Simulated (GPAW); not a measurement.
The system is La.

```
La
1.0
     3.75000    0.00000    0.00000
    -1.87500    3.24760    0.00000
     0.00000    0.00000    6.07000
La
2
Direct
  0.66667 0.33333 0.75000
  0.33333 0.66667 0.25000
```

This isn't the form of La at room conditions, which is double hcp.

```yaml
Program: GPAW 26.7.0
Task: relaxation of cell and atoms
Functional: PBE
Dispersion: D4
Potentials_or_basis: GPAW PAW data sets (gpaw-data 1.2.1)
Cutoff: 800 eV
Basis: pw
k_mesh: 6 × 6 × 3
Occupations: fermi-dirac, width 0.05 eV
Spin: no spin polarisation
```

At the start: pressure -0.9 GPa; volume 36.96 Å³/atom.

Problem. Where does the relaxation end?

Solution. Over 13 steps the energy falls by 4.6 meV/atom and the volume is 35.71 Å³/atom (-3.4 %); space group P6_3/mmc (No. 194, to 0.05 Å).

Step by step:
```
step  energy change (eV)  largest force (eV/Å)  pressure (GPa)  volume (Å³)
   1              0.0000                0.0004           -0.87        73.92
   2             -0.0014                0.0001           -0.79        73.70
   3             -0.0038                0.0005           -0.65        73.28
   4             -0.0064                0.0001           -0.45        72.70
   5             -0.0083                0.0001           -0.20        72.02
   6             -0.0091                0.0001            0.07        71.31
   7             -0.0091                0.0013            0.07        71.31
   8             -0.0091                0.0001            0.06        71.32
   9             -0.0091                0.0000            0.06        71.33
  10             -0.0091                0.0000            0.06        71.35
  11             -0.0091                0.0001            0.05        71.37
  12             -0.0091                0.0001            0.04        71.39
  13             -0.0091                0.0000            0.03        71.41
```

Final structure:
```
La
1.0
     3.72417    0.00000    0.00000
    -1.86209    3.22523    0.00000
     0.00000    0.00000    5.94527
La
2
Direct
  0.66667 0.33333 0.75000
  0.33333 0.66667 0.25000
```

Caveat: one-centre terms of the f shell are cut off; the real-space grid changes only in steps as the cell moves; pairwise dispersion overbinds metals, which lowers pressure and volume.

Timing: the PBE+D4 cell relaxation behind this (2 atoms in its input) took 1.8 min (wall time) on one thread of AMD EPYC 9R45 (Zen 5). The host was shared, so the time is rough.
